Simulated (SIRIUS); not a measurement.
The system is MnI2.

```
CELL_PARAMETERS angstrom
4.16000 0.00000 0.00000
-2.08000 3.60267 0.00000
0.00000 0.00000 6.82000
ATOMIC_POSITIONS crystal
I 0.66667 0.33333 0.75000
I 0.33333 0.66667 0.25000
Mn 0.00000 0.00000 0.00000
```

Base run:

* Program: SIRIUS 7.12.0
* Functional: PBEsol
* Potentials or basis: all-electron FP-LAPW
* Cutoff: 183 eV
* Basis: apw+lo standard
* k mesh: 7 × 7 × 4
* Occupations: fermi-dirac, width 0.05 eV
* Spin: collinear spin, ferromagnetic start
* Starting moments: [0.0, 0.0, 4.0] μB

Its results: band gap on the k mesh 0.98 eV, indirect (least direct gap 1.13 eV); net moment 5.00 μB per cell; site moments I +0.11; Mn +4.35 μB; largest force 0.497 eV/Å.

**Question.** The run is repeated on the same cell with these changes: functional from PBEsol to LDA. What comes out?

**Answer.** Band gap on the k mesh 0.75 eV, indirect (least direct gap 0.90 eV); net moment 5.00 μB per cell; site moments I +0.13; Mn +4.31 μB; largest force 0.620 eV/Å.

Caveats: spin-orbit coupling is left out, which moves the levels of the heavy elements; the cell's inner coordinates are idealised or old, which leaves forces on the atoms.

Wall-clock times with 3 atoms in the input: LDA band structure, 6.8 min; PBEsol band structure, 7.8 min. They ran on one thread of Arm Neoverse V1. Each time covers all that its run computed. The hosts were shared with other jobs, which can slow a run.
